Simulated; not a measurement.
# What DFT gives for TiHgO$_{3}$

```
O Ti Hg
1.0
     2.72212    4.71486    0.00000
    -2.72212    4.71486    0.00000
    -2.72212    1.57162    4.59045
O Ti Hg
6 2 2
Direct
  0.66500 0.08500 0.75000
  0.25000 0.91500 0.75000
  0.83500 0.50000 0.75000
  0.75000 0.08500 0.25000
  0.33500 0.91500 0.25000
  0.16500 0.50000 0.25000
  0.00000 0.00000 0.00000
  0.50000 0.00000 0.50000
  0.25000 0.50000 0.75000
  0.75000 0.50000 0.25000
```

The numbers come from plane-wave PAW DFT: PBE, no spin polarisation, 420 eV, 7×7×7 Γ-centred k points, fermi-dirac occupations (width 0.1 eV). Nothing was relaxed.

(1) Where is the largest force?

(2) What does the stress say?

(3) Metal or insulator? Give the gap.

(4) Give the Bader charges.

Origin: a database entry at a rescaled volume. Caveats: an odd or shifted mesh can miss the band edges, so this level's true gap may be smaller; no spin-orbit coupling, which can shift this gap by tenths of an eV.

## Answers

(1) The largest is on O1 (and as large on other atoms): 0.07 eV/Å, components (0.07, 0.00, 0.00). It makes 77° with the line to a nearest neighbour, Ti7 at 2.00 Å.

(2) The pressure is -0.6 GPa (compression positive), so with the atoms held at these fractions the cell would first shrink.

(3) The gap on the k mesh is 1.40 eV; the mesh may miss the band edges, so the true gap of this level can be smaller.

(4) Bader charges in e: Ti +2.27, Hg +1.04, O -1.10. In the mean Ti gives up most and O takes most.

Time and hardware: the run behind this (10 atoms in its input) took 1.8 min of wall time on one thread of Arm Neoverse V1, with a peak memory of 0.53 GiB. Launch command: `dft run input.yaml --threads 1 --pin off --max-ram 2560MiB --backend cpu --events-out ev --progress --plain --runs-dir out`. The host was shared with other jobs. The program was a development build.
